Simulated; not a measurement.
# Er: checking an input

Er is taken as an experimental structure (space group P6_3/mmc), 2 atoms in the cell. Source: COD entry 9008496; the sample's temperature and pressure aren't taken into account, and it need not be the stable phase.

The calculation used DFT, PBE, PAW, plane waves, scalar-relativistic (development build ahead of 0.2.0).

```yaml
crystal:
  lattice:
    - [3.54999992, 0.0, 0.0]
    - [-1.77499996, 3.07439011, 0.0]
    - [0.0, 0.0, 5.59]
  atoms:
    - { symbol: Er, position: [0.33333333, 0.66666667, 0.25] }
    - { symbol: Er, position: [0.66666667, 0.33333333, 0.75] }
hamiltonian:
  xc: pbe
  pseudopotentials: { kind: paw }
basis:
  ecutwfc: 420
kpoints:
  mp_grid: { grid: [8, 8, 5] }
scf:
  occupations: { method: fermi_dirac, width: 0.1 }
  lower_state_search: "off"
  algorithm: density_mixing
  max_iter: 50
  mixing: { algorithm: anderson, ndim: 8, beta: 1.2 }
output:
  forces: true
  stress: true
```

Spin–orbit coupling is left out, so orbital moments of the f shell are missing. A semilocal functional without U tends to delocalise d and f electrons. Spin is off, though the compound may be magnetic.

The run was started with:
```sh
dft run input.yaml --threads 2 --pin off --max-ram 5120MiB --backend cpu --events-out ev --progress --plain --runs-dir out
```

Machine: 2 threads of Arm Neoverse V1, on a shared host.

Problem. Does the program run this input?

Solution. No, it refuses it: invalid value for `scf.mixing.beta`: must be finite and in (0, 1]; got 1.2

Problem. What has to change?

Solution. The setting at fault is “Anderson, β 1.2, history 8”: with the default settings (MSR1 mixing, preconditioner Kerker) the same cell converges in 9 iterations, with no gap on the k-mesh. Changes that cure it: β lowered to 0.3 (14 iterations).
